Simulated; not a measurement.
Level of theory: DFT PBEsol, scalar-relativistic, plane waves, PAW.

Settings: cutoff 420 eV, Γ-centred mesh 14×14×14 on the computed 4-atom cell, Gaussian smearing of 0.10 eV; no spin polarisation.

```
CELL_PARAMETERS angstrom
1.63206 0.88541 4.95774
-1.63206 0.88541 4.95774
0.00000 -1.91466 4.98456
ATOMIC_POSITIONS crystal
Ti 0.75875 0.76793 0.74559
Ti 0.23207 0.24125 0.25441
H 0.00430 0.99570 0.00000
C 0.50488 0.49512 0.50000
```

Question: Is this geometry at equilibrium? Which atom feels the largest force?

Answer: It isn't. Atom 1 (Ti) feels (0.20, -0.43, 0.84) eV/Å, 0.960 eV/Å in size, and symmetry-related atoms feel the same size.

Question: Give all forces and the stress.

Answer:
```json
{"atom": "Ti1", "Fx": "0.202", "Fy": "-0.425", "Fz": "0.837"}
{"atom": "Ti2", "Fx": "0.202", "Fy": "0.425", "Fz": "-0.837"}
{"atom": "H3", "Fx": "-0.012", "Fy": "0.000", "Fz": "0.000"}
{"atom": "C4", "Fx": "-0.392", "Fy": "0.000", "Fz": "0.000"}
```
Stress (GPa, compression positive):
```
-25.26   0.00   0.00
  0.00 -23.39   3.43
  0.00   3.43 -19.52
```

Time and hardware: the PBEsol single point behind this (4 atoms in its input) needed 2 min of wall time on one thread (processor not recorded). Launch command: `dft run input.yaml --threads 1 --pin off --max-ram 1331MiB --backend cpu --events-out ev --progress --plain --runs-dir out`. The program was a development build.
